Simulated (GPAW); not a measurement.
Crystal: Se.

```
CELL_PARAMETERS angstrom
4.36620 0.00000 0.00000
-2.18310 3.78124 0.00000
0.00000 0.00000 4.95360
ATOMIC_POSITIONS crystal
Se 0.77460 0.77460 0.00000
Se 0.00000 0.22540 0.66667
Se 0.22540 0.00000 0.33333
```

| Item | Value |
| --- | --- |
| Program | GPAW 26.7.0 |
| Task | relaxation of cell and atoms |
| Functional | revPBE |
| Dispersion | D4 |
| Potentials or basis | the program's PAW data sets (release 1.2.1) made for this functional |
| Cutoff | 600 eV |
| Basis | pw |
| k mesh | 7 × 7 × 6 |
| Occupations | fermi-dirac, width 0.05 eV |
| Spin | no spin polarisation |

At the start: pressure -0.0 GPa; volume 27.26 Å³/atom.

Q: How do energy, volume and symmetry change on relaxing?

A: Over 14 steps the energy falls by 50.3 meV/atom and the volume is 23.27 Å³/atom (-14.6 %); space group P3_121 (No. 152, to 0.05 Å).

The path:
| step | energy change (eV) | largest force (eV/Å) | pressure (GPa) | volume (Å³) |
| --- | --- | --- | --- | --- |
| 1 | 0.0000 | 0.4700 | -0.03 | 81.78 |
| 2 | -0.0093 | 0.3564 | -0.46 | 81.78 |
| 3 | -0.0299 | 0.0086 | -1.82 | 81.37 |
| 4 | -0.0381 | 0.0938 | -2.19 | 80.75 |
| 5 | -0.0666 | 0.2895 | -2.72 | 77.83 |
| 6 | -0.1013 | 0.3742 | -2.04 | 72.57 |
| 7 | -0.1121 | 0.3252 | -0.96 | 70.30 |
| 8 | -0.1238 | 0.2084 | -0.13 | 69.86 |
| 9 | -0.1322 | 0.0415 | 0.87 | 70.35 |
| 10 | -0.1340 | 0.0064 | 0.75 | 70.15 |
| 11 | -0.1422 | 0.0719 | 0.38 | 69.51 |
| 12 | -0.1482 | 0.0887 | 0.00 | 69.31 |
| 13 | -0.1503 | 0.0510 | -0.12 | 69.58 |
| 14 | -0.1508 | 0.0068 | -0.04 | 69.80 |

Final structure:
```
Se
1.0
     3.95396    0.00000    0.00000
    -1.97698    3.42423    0.00000
     0.00000    0.00000    5.15561
Se
3
Cartesian
  1.4709 2.5477 0.0000
  -0.5061 0.8766 3.4371
  1.0122 0.0000 1.7185
```

Caveat: the real-space grid changes only in steps as the cell moves; the volume moved by -15 % from the deposited cell, more than functionals usually miss.

Timing: the revPBE+D4 cell relaxation behind this (3 atoms in its input) needed 15 min of wall time on one thread of Arm Neoverse V1. The host was shared with other jobs, which can slow a run.
